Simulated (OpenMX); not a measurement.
# ScTe (P6_3/mmc) in OpenMX: reference runs, part 2 of 2

OpenMX 3.8.5. The steps go on from the part before.

### Step 3. Single point, PBE (atoms moved at random, drawn with an rms of 0.05 Å)

The input, ScTe.dat:

```
System.CurrrentDirectory             ./
System.Name                          ScTe
DATA.PATH                            ./DFT_DATA13
level.of.stdout                      1
level.of.fileout                     0
Species.Number                       2
<Definition.of.Atomic.Species
  Te  Te7.0-s3p2d2f1         Te_PBE13
  Sc  Sc7.0-s3p2d2           Sc_PBE13
Definition.of.Atomic.Species>

Atoms.Number                         4
Atoms.SpeciesAndCoordinates.Unit     FRAC
<Atoms.SpeciesAndCoordinates
    1  Te    0.6614200000    0.3310500000    0.7554460000   8.000  8.000
    2  Te    0.3351960000    0.6660730000    0.2503610000   8.000  8.000
    3  Sc    0.0025720000   -0.0078710000    0.4934040000   5.500  5.500
    4  Sc    0.0106790000    0.0157170000    0.0029810000   5.500  5.500
Atoms.SpeciesAndCoordinates>

Atoms.UnitVectors.Unit               Ang
<Atoms.UnitVectors
     4.1220000000    0.0000000000    0.0000000000
    -2.0610000000    3.5697567144    0.0000000000
     0.0000000000    0.0000000000    6.7350000000
Atoms.UnitVectors>

scf.XcType                           GGA-PBE
scf.SpinPolarization                 off
scf.ElectronicTemperature            580.226
scf.energycutoff                     500.0
scf.maxIter                          100
scf.EigenvalueSolver                 band
scf.Kgrid                            9 9 5
scf.Mixing.Type                      rmm-diisk
scf.Init.Mixing.Weight               0.05
scf.Min.Mixing.Weight                0.001
scf.Max.Mixing.Weight                0.3
scf.Mixing.History                   25
scf.Mixing.StartPulay                8
scf.criterion                        1.0e-8
scf.stress.tensor                    on
MD.Type                              nomd
```

Potentials or basis: OpenMX 2013 PBE set, Te7.0-s3p2d2f1, Sc7.0-s3p2d2, grid cutoff 500 Ry.

Launch:

```sh
$ openmx ScTe.dat -nt 1 > ScTe.std
```

ScTe.out:

```text
Required cutoff energy (Ryd) for 3D-grids = 500.0000
      Used cutoff energy (Ryd) for 3D-grids = 499.6977, 499.6977, 493.5281
  Num. of grids of a-, b-, and c-axes = 48, 48, 90

  Num.Grid1.    48
  Num.Grid2.    48
  Num.Grid3.    90

  Cell_Volume =    668.776053190001 (Bohr^3)
  GridVol     =      0.003225193158 (Bohr^3)
  Cell vectors (bohr) of the grid cell (gtv)
    gtv_a =  0.162280219269,  0.000000000000,  0.000000000000
    gtv_b = -0.081140109635,  0.140538792419,  0.000000000000
    gtv_c =  0.000000000000,  0.000000000000,  0.141414494812
    |gtv_a| =  0.162280219269
    |gtv_b| =  0.162280219269
    |gtv_c| =  0.141414494812

***********************************************************

***********************************************************
                  SCF history at MD= 1
***********************************************************

   SCF=   1  NormRD=  1.000000000000  Uele= -58.656805745177
   SCF=   2  NormRD=  0.695016559785  Uele= -58.675876326377
   SCF=   3  NormRD=  0.620910267136  Uele= -58.708955610991
   SCF=   4  NormRD=  0.418604886391  Uele= -58.798271627720
   SCF=   5  NormRD=  0.285128697124  Uele= -58.851579806189
   SCF=   6  NormRD=  0.196428692081  Uele= -58.882642683985
   SCF=   7  NormRD=  0.136592424625  Uele= -58.900446166430
   SCF=   8  NormRD=  0.095981337984  Uele= -58.910250414510
   SCF=   9  NormRD=  0.229631961143  Uele= -58.920751029044
   SCF=  10  NormRD=  0.011818568139  Uele= -58.921148276556
   SCF=  11  NormRD=  0.003400807129  Uele= -58.917604296417
   SCF=  12  NormRD=  0.001250875225  Uele= -58.917667010889
   SCF=  13  NormRD=  0.000535695371  Uele= -58.917556362233
   SCF=  14  NormRD=  0.000043247830  Uele= -58.917547215850
   SCF=  15  NormRD=  0.000016875794  Uele= -58.917558150116
   SCF=  16  NormRD=  0.000007471713  Uele= -58.917556439695
   SCF=  17  NormRD=  0.000001532926  Uele= -58.917556779050
   SCF=  18  NormRD=  0.000000133704  Uele= -58.917556565726
   SCF=  19  NormRD=  0.000000031405  Uele= -58.917556646950
[... 258 lines left out ...]
  dxz         0    1.000193769  1.000193769   2.000387539   0.000000000
  dyz         0    1.000189706  1.000189706   2.000379413   0.000000000
   sum over m      5.000559950  5.000559950  10.001119899   0.000000000
  d3z^2-r^2   1    0.064608258  0.064608258   0.129216515   0.000000000
  dx^2-y^2    1    0.041190890  0.041190890   0.082381779   0.000000000
  dxy         1    0.041151708  0.041151708   0.082303415   0.000000000
  dxz         1    0.021074476  0.021074476   0.042148953   0.000000000
  dyz         1    0.020571512  0.020571512   0.041143024   0.000000000
   sum over m      0.188596844  0.188596844   0.377193687   0.000000000
   sum over m+mul  5.189156793  5.189156793  10.378313586   0.000000000
  f5z^2-3r^2  0    0.000785942  0.000785942   0.001571884   0.000000000
  f5xz^2-xr^2 0    0.004478736  0.004478736   0.008957472   0.000000000
  f5yz^2-yr^2 0    0.004670764  0.004670764   0.009341528   0.000000000
  fzx^2-zy^2  0    0.000205505  0.000205505   0.000411010   0.000000000
  fxyz        0    0.000070847  0.000070847   0.000141694   0.000000000
  fx^3-3*xy^2 0   -0.000477291 -0.000477291  -0.000954582   0.000000000
  f3yx^2-y^3  0    0.007055492  0.007055492   0.014110984   0.000000000
   sum over m      0.016789995  0.016789995   0.033579990   0.000000000
   sum over m+mul  0.016789995  0.016789995   0.033579990   0.000000000

    3   Sc          Up spin      Down spin     Sum           Diff
            multiple
  s           0    0.999951851  0.999951851   1.999903701   0.000000000
   sum over m      0.999951851  0.999951851   1.999903701   0.000000000
  s           1    0.160258130  0.160258130   0.320516259   0.000000000
   sum over m      0.160258130  0.160258130   0.320516259   0.000000000
  s           2   -0.007229758 -0.007229758  -0.014459516   0.000000000
   sum over m     -0.007229758 -0.007229758  -0.014459516   0.000000000
   sum over m+mul  1.152980222  1.152980222   2.305960445   0.000000000
  px          0    0.995497147  0.995497147   1.990994295   0.000000000
  py          0    0.995565775  0.995565775   1.991131550   0.000000000
  pz          0    0.995678722  0.995678722   1.991357444   0.000000000
   sum over m      2.986741644  2.986741644   5.973483288   0.000000000
  px          1    0.061124601  0.061124601   0.122249203   0.000000000
[... 36 lines left out ...]
  d3z^2-r^2   0    0.244519539  0.244519539   0.489039078   0.000000000
  dx^2-y^2    0    0.144761770  0.144761770   0.289523540   0.000000000
  dxy         0    0.145474096  0.145474096   0.290948192   0.000000000
  dxz         0    0.164490498  0.164490498   0.328980996   0.000000000
  dyz         0    0.163660370  0.163660370   0.327320740   0.000000000
   sum over m      0.862906273  0.862906273   1.725812547   0.000000000
  d3z^2-r^2   1   -0.000559230 -0.000559230  -0.001118461   0.000000000
  dx^2-y^2    1   -0.001795374 -0.001795374  -0.003590749   0.000000000
  dxy         1   -0.001765827 -0.001765827  -0.003531654   0.000000000
  dxz         1    0.000326871  0.000326871   0.000653742   0.000000000
  dyz         1    0.000302184  0.000302184   0.000604369   0.000000000
   sum over m     -0.003491376 -0.003491376  -0.006982752   0.000000000
   sum over m+mul  0.859414897  0.859414897   1.718829794   0.000000000

***********************************************************
       xyz-coordinates (Ang) and forces (Hartree/Bohr)
***********************************************************

<coordinates.forces
  4
    1    Te     2.04408   1.18177   5.08793   0.004490392939  0.003161893253 -0.006776983067
    2    Te     0.00890   2.37772   1.68618   0.001228029810  0.001859753221 -0.000207301975
    3    Sc    -2.03418   3.54166   3.32308  -0.003547044224  0.003546837772  0.009064069625
    4    Sc     0.01163   0.05611   0.02008  -0.002074505124 -0.008557161069 -0.002319737917
coordinates.forces>

***********************************************************
       Fractional coordinates of the final structure
***********************************************************

     1     Te     0.66142000000000   0.33105000000000   0.75544600000000
     2     Te     0.33519600000000   0.66607300000000   0.25036100000000
     3     Sc     0.00257200000000   0.99212900000000   0.49340400000000
     4     Sc     0.01067900000000   0.01571700000000   0.00298100000000
```

Results:

```yaml
Free_energy: -7958.5681 eV
Pressure: 3.9 GPa
Largest_force: 0.533 eV/Å
Band_gap_on_the_k_mesh: none (metal or under the smearing width)
Mulliken_charges: Te -0.66, -0.67; Sc +0.66 e
```

Forces on the atoms (eV/Å):
```
Te   0.231  0.163 -0.348
Te   0.063  0.096 -0.011
Sc  -0.182  0.182  0.466
Sc  -0.107 -0.440 -0.119
```

Levels at points of the mesh, in eV from the Fermi level:
```csv
k point,band 24,band 25,band 26,band 27,band 28,band 29,band 30,band 31
"(0.00, 0.00, 0.00)",-1.62,-1.58,-1.53,-1.02,-0.03,-0.02,0.10,0.13
```

Caveat: Mulliken charges move with the basis; the basis of atomic orbitals isn't converged, which shifts pressures, moduli and gaps. The run has no spin-orbit coupling, so splittings on Te are missing.
